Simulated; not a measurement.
## Random displacements in HgTe

Method: DFT PBEsol, scalar-relativistic, plane waves, PAW. The runs took a 420 eV cutoff, a Γ-centred 6×6×4 mesh and Gaussian smearing (0.05 eV). Spin–orbit coupling is left out, which matters for the heavy elements here. No spin polarisation. Energies are free energies at this smearing, counted from the undisturbed cell; pressure is positive in compression.

The undisturbed cell (as given, not relaxed at this level; this form isn't the usual structure):

```
Hg Te
1.0
     4.65544    0.00000    0.00000
    -2.32772    4.03173    0.00000
     0.00000    0.00000   10.42319
Hg Te
3 3
Direct
  0.31614 0.31614 0.00000
  0.00000 0.68386 0.66667
  0.68386 0.00000 0.33333
  0.48557 0.48557 0.50000
  0.00000 0.51443 0.16667
  0.51443 0.00000 0.83333
```

The atoms are displaced (Å, in the unstrained cell):

```csv
atom,ux,uy,uz
Hg1,-0.016,-0.001,0.001
Hg2,-0.009,0.005,0.005
Hg3,0.017,-0.055,0.022
Te4,0.006,0.055,-0.039
Te5,-0.033,-0.015,0.024
Te6,0.035,0.012,-0.014
```

Strain (Voigt, engineering shear): (0.0889, -0.0306, -0.0026, -0.0773, 0.0102, -0.2053).

**Question.** What are the energy change, the stress and the forces?

**Answer.** ΔE = 109.6 meV/atom; stress (xx, yy, zz, yz, xz, xy; compression positive) (-3.40, -0.94, -2.48, 0.47, 1.81, 3.14) GPa; gap on the mesh 0.25 eV.
```tsv
atom	Fx (eV/Å)	Fy	Fz
Hg1	-0.02	-0.06	0.02
Hg2	-0.48	-0.22	-0.52
Hg3	-0.05	0.26	-0.21
Te4	0.03	-0.22	0.06
Te5	0.69	-0.38	0.00
Te6	-0.17	0.61	0.65
```

Cost: 1 run of about 0.46 core-minutes, on AMD EPYC 9R45 (Zen 5) (shared hosts).